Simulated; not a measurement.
# RbAu: a sweep of LAPW's plane-wave cutoff

Aim: hold RbAu and all else fixed and vary LAPW's plane-wave cutoff, to see how far energy and properties move.

Computed with an electronic-structure code (DFT, PBE, all-electron LAPW, scalar-relativistic, unless a step's input says otherwise).

### 1 The starting structure

It takes space group Pm-3m (No. 221, cubic). The conventional cell has a = 4.098 Å, b = 4.098 Å, c = 4.098 Å, α = 90.00°, β = 90.00°, γ = 90.00°. Around Rb (site symmetry m-3m) lie 8 Au at 3.55 Å. Au (site symmetry m-3m) is surrounded by 8 Rb at 3.55 Å.

As a file:

```cif
data_structure
_symmetry_space_group_name_H-M 'Pm-3m'
_symmetry_Int_Tables_number 221
_cell_length_a 4.0980
_cell_length_b 4.0980
_cell_length_c 4.0980
_cell_angle_alpha 90.000
_cell_angle_beta 90.000
_cell_angle_gamma 90.000
_cell_volume 68.82
loop_
_atom_site_label
_atom_site_type_symbol
_atom_site_symmetry_multiplicity
_atom_site_Wyckoff_symbol
_atom_site_fract_x
_atom_site_fract_y
_atom_site_fract_z
_atom_site_occupancy
Rb1 Rb 1 b 0.50000 0.50000 0.50000 1
Au1 Au 1 a 0.00000 0.00000 0.00000 1
```

The file gives the conventional cell by its symmetry; the runs use the cell typed in the input.

The cell comes from a crystallographic database entry that wasn't checked; take it as a given geometry, which may be far from equilibrium.

Atoms are numbered in the order of the input: Rb1, Au2.

### 2 With plane-wave cutoff typed as 150 eV

input.yaml

```yaml
crystal:
  lattice:
    - [4.098, 0.0, 0.0]
    - [0.0, 4.098, 0.0]
    - [0.0, 0.0, 4.098]
  atoms:
    - { symbol: Rb, position: [0.5, 0.5, 0.5] }
    - { symbol: Au, position: [0.0, 0.0, 0.0] }
kpoints:
  mp_grid: { grid: [9, 9, 9] }
scf:
  occupations: { method: fermi_dirac, width: 0.05 }
hamiltonian:
  xc: pbe
  pseudopotentials: { kind: all_electron, lapw: { basis_error: 0.001 } }
output:
  forces: true
  stress: true
  eigenvalues: true
basis:
  ecutwfc: 150
```

Started as:

```
dft run input.yaml --threads 1 --pin off --max-ram 2048MiB --backend cpu --events-out ev --progress --plain --runs-dir out
```

### 3 With plane-wave cutoff typed as 220 eV

Changes to input.yaml since step 2:

```diff
@@ -20,2 +20,2 @@
 basis:
-  ecutwfc: 150
+  ecutwfc: 220
```

### 4 With plane-wave cutoff typed as 400 eV

Changes to input.yaml since step 3:

```diff
@@ -20,2 +20,2 @@
 basis:
-  ecutwfc: 220
+  ecutwfc: 400
```

### 5 With plane-wave cutoff typed as 500 eV

Changes to input.yaml since step 4:

```diff
@@ -20,2 +20,2 @@
 basis:
-  ecutwfc: 400
+  ecutwfc: 500
```

(Steps that only read results are left out.)

Q: Predict the outcome of this session. Wanted: energy error of the loosest run; pressure, in all runs; gap, in all runs.

The runs gave:

```
                              quantity          value
energy error of the loosest run (LAPW)   0.1 meV/atom
                within 1 meV/atom from  cutoff 150 eV
          pressure, in all runs (LAPW)       1.00 GPa
               gap, in all runs (LAPW)        0.81 eV
```

What this shows: At the loosest setting in the table the energy misses the tightest run by 0.1 meV/atom; all lie within 1 meV/atom of it. The energy falls at every step, as a growing basis should make it. The pressure spans under 0.01 GPa (LAPW). The tightest run took 66 s against 10 s for the loosest. Spin-orbit coupling is left out, though the cell holds Au; in elements this heavy it can shift bands and gaps by tenths of an eV.

Hardware for the timed runs behind this: one thread of Arm Neoverse V2. The hosts were shared with other jobs. The program was a development build.
